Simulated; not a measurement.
# LuCuSe2, space group P3m1: an equation of state with a fit

Computed with the DFT code, driven from Python.

Notebook, run cell by cell (the value of a cell's last expression is shown):

In [1]:
```python
from dataclasses import dataclass

import dft as az
import numpy as np
from scipy.optimize import curve_fit
```

In [2]:
```python
@dataclass(frozen=True)
class RunConfig:
    xc: str = 'pbesol'
    vdw: str = 'd4'
    cutoff_ev: int = 630
    filling: str = 'fixed'
    beta: float = 0.6
    n_empty: int = 8
    mesh: tuple[int, ...] = (6, 6, 3)
```

In [3]:
```python
cfg = RunConfig()

VECTORS = np.array([
    [4.012796, 0.0, 0.0],
    [-2.006398, 3.475183, 0.0],
    [0.0, 0.0, 6.353374],
])
SITES = [
    ('Lu', (0.0, 0.0, 0.798511)),
    ('Cu', (2 / 3, 1 / 3, 0.188514)),
    ('Se', (1 / 3, 2 / 3, 0.064898)),
    ('Se', (2 / 3, 1 / 3, 0.567276)),
]
```

In [4]:
```python
def build(cell):
    crystal = az.Crystal(lattice=az.Lattice.of(cell))
    for symbol, position in SITES:
        crystal = crystal.atom(symbol, position)
    return crystal
```

In [5]:
```python
def vinet(v, e0, v0, b0, b1):
    eta = (v / v0) ** (1 / 3)
    return e0 + 2 * b0 * v0 / (b1 - 1) ** 2 * (2 - (5 + 3 * b1 * (eta - 1) - 3 * eta) * np.exp(-1.5 * (b1 - 1) * (eta - 1)))
```

In [6]:
```python
volumes, energies, pressures = [], [], []
for scale in np.linspace(0.88, 1.12, 7):
    cell = VECTORS * scale ** (1 / 3)
    calculation = (
        build(cell).calculation()
        .pseudopotentials('paw', paw={'folder': 'soft_1'})
        .functional(cfg.xc, dispersion=cfg.vdw)
        .basis(cfg.cutoff_ev)
        .occupations(cfg.filling)
        .hubbard('Cu', 'd', u=6.9, j=0.9)
        .mixing('msr1', ndim=6, beta=cfg.beta)
        .scf(extra_bands=cfg.n_empty)
        .kpoints(*cfg.mesh)
        .stress()
    )
    data = calculation.run(threads=1, backend='cpu').report
    volumes.append(abs(np.linalg.det(cell)) / len(SITES))
    energies.append(data['free_energy_ev'] / len(SITES))
    pressures.append(np.trace(data['stress_gpa']) / 3)
    print(f'V = {volumes[-1]:8.4f} A^3/atom  F = {energies[-1]:.5f} eV/atom  P = {pressures[-1]:8.3f} GPa')
```
```text
DeckWarning: soft_1/Lu.paw: the record states the generating functional pbe (its physics header spells it `PBE`), which answers neither for hamiltonian.xc's functional nor for the pbesol family's — results may be inconsistent (PPs are generated against a specific XC)
DeckWarning: soft_1/Cu.paw: the record states the generating functional pbe (its physics header spells it `PBE`), which answers neither for hamiltonian.xc's functional nor for the pbesol family's — results may be inconsistent (PPs are generated against a specific XC)
DeckWarning: soft_1/Se.paw: the record states the generating functional pbe (its physics header spells it `PBE`), which answers neither for hamiltonian.xc's functional nor for the pbesol family's — results may be inconsistent (PPs are generated against a specific XC)
RunWarning: iter 1: σ=0 fill of 38 bands saw a band overlap (occupied 12.9187 eV > unoccupied 12.6430 eV) — on an unconverged iterate often a transient of an unconverged empty band; one that stands at the close is told there (band_overlap_at_count); if the run fails to converge, the spectrum is likely genuinely metallic at σ=0 — use a smearing of finite width or the tetrahedron method (which not [...]
V =  19.4918 A^3/atom  F = -8013.52023 eV/atom  P =    9.702 GPa
V =  20.3778 A^3/atom  F = -8013.55998 eV/atom  P =    4.856 GPa
V =  21.2638 A^3/atom  F = -8013.57572 eV/atom  P =    0.978 GPa
V =  22.1498 A^3/atom  F = -8013.57221 eV/atom  P =   -2.132 GPa
V =  23.0358 A^3/atom  F = -8013.55327 eV/atom  P =   -4.626 GPa
V =  23.9217 A^3/atom  F = -8013.52195 eV/atom  P =   -6.627 GPa
V =  24.8077 A^3/atom  F = -8013.48071 eV/atom  P =   -8.229 GPa
```

In [7]:
```python
guess = (min(energies), volumes[int(np.argmin(energies))], 0.5, 4.5)
(e0, v0, b0, b1), _ = curve_fit(vinet, np.array(volumes), np.array(energies), p0=guess, maxfev=20000)
print(f'Vinet fit: V0 = {v0:.4f} A^3/atom, B0 = {160.21766 * b0:.1f} GPa, B1 = {b1:.2f}')
print('largest residual', round(1000 * float(np.abs(vinet(np.array(volumes), e0, v0, b0, b1) - energies).max()), 3), 'meV/atom')
```
```text
Vinet fit: V0 = 21.5229 A^3/atom, B0 = 79.1 GPa, B1 = 4.32
largest residual 0.021 meV/atom
```

A third-order Birch-Murnaghan fit through the 7 points has its minimum at 21.52 Å³ an atom, 2.8 % below the typed cell, with a bulk modulus of 79 GPa and dB/dP = 4.4. From that minimum the energy rises by 56.3 meV an atom on the compressed side and 95.8 meV on the expanded side.

Caveats:
- These settings explore the input space; cutoff and mesh may be short of convergence.
- Shape and fractional positions are held along the curve, so the bulk modulus is an upper value where they are free to relax, by a factor of two or more in layered or hydrogen-bonded cells.
- For a gap this small the mesh is coarse, and bands can meet between its points.
- U, its shell and the double counting are chosen to explore, and aren't derived for this compound.
- A Hubbard U without spin forces both spins into the same orbitals, which can open a gap or pick a state that a spin-polarised run wouldn't.
- The PAW files read here were made with PBE, not with each functional that runs on them.
- Pressure is positive in compression.
- This cell is a computed structure, which may not be the phase found in nature.
- Warnings are shown shortened and without file and line.
- Timing: 110 s on 1 thread of Intel(R) Xeon(R) Processor @ 2.30GHz, with other jobs on the host, peak memory 0.73 GiB.
